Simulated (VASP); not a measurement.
Write the native input for VASP 6.6.1 that does the following.

```yaml
Task: band structure
Functional: PBEsol
Potentials_or_basis: VASP PAW PBE potentials, release 64 (P, W_sv)
Cutoff: 520 eV
k_mesh: 12 × 12 × 8
Occupations: methfessel-paxton, width 0.1 eV
Spin: spin-orbit coupling, no magnetisation
Further_INCAR_settings: ALGO = Normal; EDIFF = 1e-06; NBANDS = 64
```

The structure of P2W lies in POSCAR:

```
P2W                                     
1.0
    1.5761567444     -5.5677125937      0.0000000000
    1.5761567444      5.5677125937      0.0000000000
    0.0000000000      0.0000000000      4.9560510856
  P               W             
     4     2
Direct
     0.5701372618226079    0.4298627381773922    0.1171639430585423
     0.4298627381773922    0.5701372618226079    0.6171639430585423
     0.7029190471508829    0.2970809528491171    0.7995064758495034
     0.2970809528491171    0.7029190471508829    0.2995064758495035
     0.9069092116710595    0.0930907883289404    0.0003295810919559
     0.0930907883289404    0.9069092116710595    0.5003295810919559
```

One way to write it, as run:

INCAR

```
ALGO     = Normal         # electronic algorithm
EDIFF    = 1E-6           # SCF threshold, eV
ENCUT    = 520            # plane-wave cutoff, eV
GGA      = PS             # functional
GGA_COMPAT= F            
ISIF     = 2              # what is computed and relaxed
ISMEAR   = 1              # smearing method
KPAR     = 4            
LASPH    = T              # aspherical terms in the spheres
LCHARG   = F              # write CHGCAR
LMAXMIX  = 4              # l up to which the mixer works
LORBIT   = 11             # projections on sites
LREAL    = F              # projectors in reciprocal space
LSORBIT  = T              # spin-orbit coupling
LWAVE    = F              # write WAVECAR
MAGMOM   = 0 0 0 0 0 0 0 0 0 0 0 0 0 0 0 0 0 0 # initial moments
NBANDS   = 64             # bands
NELM     = 80             # most SCF steps
PREC     = Accurate       # precision mode
SIGMA    = 0.1            # smearing width, eV
```

KPOINTS

```
k-points
0
Gamma
  12 12 8
```

KPOINTS_OPT

```
explicit points
258
Reciprocal
 0.0000000000  0.0000000000  0.0000000000 1
 0.0192933311  0.0192933311  0.0000000000 1
 0.0385866621  0.0385866621  0.0000000000 1
 0.0578799932  0.0578799932  0.0000000000 1
 0.0771733242  0.0771733242  0.0000000000 1
 0.0964666553  0.0964666553  0.0000000000 1
[... 250 lines left out ...]
-0.5000000000  0.5000000000  0.5277028300 1
-0.5000000000  0.5000000000  0.4722971700 1
```

Potentials or basis: VASP PAW PBE potentials, release 64 (P, W_sv).

The run is started by

```sh
$ cat potpaw_PBE.64/P/POTCAR potpaw_PBE.64/W_sv/POTCAR > POTCAR
$ mpirun -np 4 vasp_ncl > vasp.out
```

Results of the run:

The pressure is 0.2 GPa. The largest force is 0.008 eV/Å and the valence electrons inside the program's atomic spheres are P 2.49, 2.48; W 12.21.

Caveat: the PAW data sets were made with another functional, which shifts forces and pressure a little.

It took 40 min on 4 MPI ranks on Intel(R) Xeon(R) 6975P-C (Granite Rapids), with other jobs on the host, peak memory 4 GiB a rank.
